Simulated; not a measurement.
# Property card for NiHg

Level of theory: DFT PBE, scalar-relativistic, plane waves, PAW.

Plane waves to 420 eV, a k mesh through Γ of 14×14×14 on the computed 2-atom cell and Gaussian smearing (0.10 eV); no spin polarisation.

The structure is relaxed at this level of theory with its symmetry kept. Whether it is the stable form of this composition wasn't checked.

```xyz
2
Lattice="3.1462 0.0000 0.0000 0.0000 3.1462 0.0000 0.0000 0.0000 3.1552" Properties=species:S:1:pos:R:3 pbc="T T T"
Ni    1.5731    1.5731    1.5776
Hg    0.0000    0.0000    0.0000
```

Q: Formation energy from the elements' standard states (Br, Hg as crystals; uncorrected)?

A: +0.203 eV/atom.

Q: Density of states at the Fermi level?

A: 1.32 states/eV per cell.

Q: Löwdin character within 0.5 eV of the Fermi level?

A: Ni 3d 66 %, Ni 4s 12 %, unprojected 13 %.

Q: Bulk modulus?

A: 122 GPa.

Q: Its pressure derivative?

A: 5.4.

Q: Bader charges (e)?

A: Ni (1 in the cell) 0.16, Hg (1 in the cell) -0.16.

Spin-orbit coupling is left out, which matters for the bands of heavy elements. Spin polarisation was left out, and a magnetic state may lie lower.

A ferromagnetic start lost its moments in a first run, so spin was left out; other magnetic orders weren't tried.

Cost: 9 runs of about 4.5 core-minutes in all, on Arm Neoverse V1 (shared hosts).